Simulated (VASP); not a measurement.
The system is LaP2Ru2.

```
CELL_PARAMETERS angstrom
-2.01271 2.01271 5.47562
2.01271 -2.01271 5.47562
2.01271 2.01271 -5.47562
ATOMIC_POSITIONS crystal
La 0.00000 0.00000 0.00000
P 0.64509 0.64509 0.00000
P 0.35491 0.35491 0.00000
Ru 0.75000 0.25000 0.50000
Ru 0.25000 0.75000 0.50000
```

The cell is a database's computed one.

```yaml
Program: VASP 6.6.1
Task: relaxation of cell and atoms
Functional: LDA
Potentials_or_basis: VASP PAW LDA potentials, release 64 (La, P, Ru_pv)
Cutoff: 600 eV
k_mesh: 14 × 14 × 14
Occupations: methfessel-paxton, width 0.1 eV
Spin: no spin polarisation
```

At the start: pressure -6.2 GPa; volume 17.75 Å³/atom.

Q: How do energy, volume and symmetry change on relaxing?

A: Over 12 steps the energy falls by 18.7 meV/atom and the volume is 16.78 Å³/atom (-5.4 %); space group I4/mmm (No. 139, to 0.05 Å).

The path:
| step | energy change (eV) | largest force (eV/Å) | pressure (GPa) | volume (Å³) |
| --- | --- | --- | --- | --- |
| 1 | 0.0000 | 0.0541 | -6.23 | 88.73 |
| 2 | 0.1702 | 1.4861 | 14.33 | 80.15 |
| 3 | -0.0629 | 0.4215 | -0.21 | 85.67 |
| 4 | -0.0629 | 0.4318 | -0.06 | 85.61 |
| 5 | -0.0794 | 0.2303 | -0.02 | 85.04 |
| 6 | -0.0900 | 0.0868 | 0.13 | 84.10 |
| 7 | -0.0930 | 0.0213 | -0.38 | 84.17 |
| 8 | -0.0930 | 0.0185 | -0.40 | 84.17 |
| 9 | -0.0922 | 0.1165 | 0.84 | 83.60 |
| 10 | -0.0933 | 0.0248 | -0.01 | 83.99 |
| 11 | -0.0933 | 0.0127 | 0.01 | 83.95 |
| 12 | -0.0934 | 0.0004 | 0.04 | 83.91 |

Final structure:
```
La P Ru
1.0
    -1.99703    1.99703    5.25974
     1.99703   -1.99703    5.25974
     1.99703    1.99703   -5.25974
La P Ru
1 2 2
Direct
  0.00000 0.00000 0.00000
  0.64065 0.64065 0.00000
  0.35935 0.35935 0.00000
  0.75000 0.25000 0.50000
  0.25000 0.75000 0.50000
```

Timing: the LDA cell relaxation behind this (5 atoms in its input) took 1.9 h of wall time on 2 MPI ranks of Intel Xeon Platinum 8259CL (Skylake/Cascade Lake). Launch command: `mpirun -np 2 vasp_std > vasp.out`. The host was shared with other jobs, which can slow a run.
